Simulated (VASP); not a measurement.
Runs of VASP 6.6.1 on C. Symmetry: Fd-3m, No. 227, cubic system. Conventional cell: a = 3.570 Å, b = 3.570 Å, c = 3.570 Å, α = 90.00°, β = 90.00°, γ = 90.00°. C (site symmetry -43m) has 4 C at 1.55 Å as nearest neighbours. This isn't the form of C at room conditions, which is graphite.

| task | cell | gap on the mesh (eV) | pressure (GPa) |
| --- | --- | --- | --- |
| Born charges and dielectric tensor | Fd-3m, 5.69 Å³/atom | 4.13 | - |
| relaxation of cell and atoms | relaxed | 4.13 | 0.0 |
| single point | a relaxed cell with its volume scaled by 0.94 | 4.27 | 30.2 |
| single point | a relaxed cell with its volume scaled by 0.91 | 4.35 | 48.8 |
| band structure | Fd-3m, 5.69 Å³/atom | 4.13 | - |
| single point | a relaxed cell with its volume scaled by 1.06 | (a) | -22.7 |
| single point | a relaxed cell with its volume scaled by 1.09 | 3.94 | -31.9 |

Alike in all rows: level PBE; potentials or basis VASP PAW PBE potentials, release 64 (C_h); no spin polarisation; k mesh 14 × 14 × 14; cutoff (eV) 900; smearing gaussian 0.02 eV.

Question: Estimate the missing entries.

Answer: (a) 4.00.

Caveats: the cutoff is under 1.25 times the usual one of these potentials, so pressure, stress and relaxed cells hold a basis-set (Pulay) error; the pressure on the cell as given is tens of GPa (some runs); so large a pressure means that the cell lies far from this level's equilibrium, or that cutoff or potentials fall short (some runs).

A k mesh can miss the band edges.

Run times: 7 timed runs behind this (inputs of 2 atoms) needed 6.1 s to 3.3 min of wall time each (median 12 s), on one MPI rank of Intel Xeon 6975P-C (Granite Rapids). Of these: PBE single point (4 runs), 6.1 to 12 s each; PBE cell relaxation, 21 s; PBE band structure, 22 s. Launch command: `mpirun -np 1 vasp_std > vasp.out`. This isn't a like-for-like benchmark. The hosts were shared, so the times are rough.
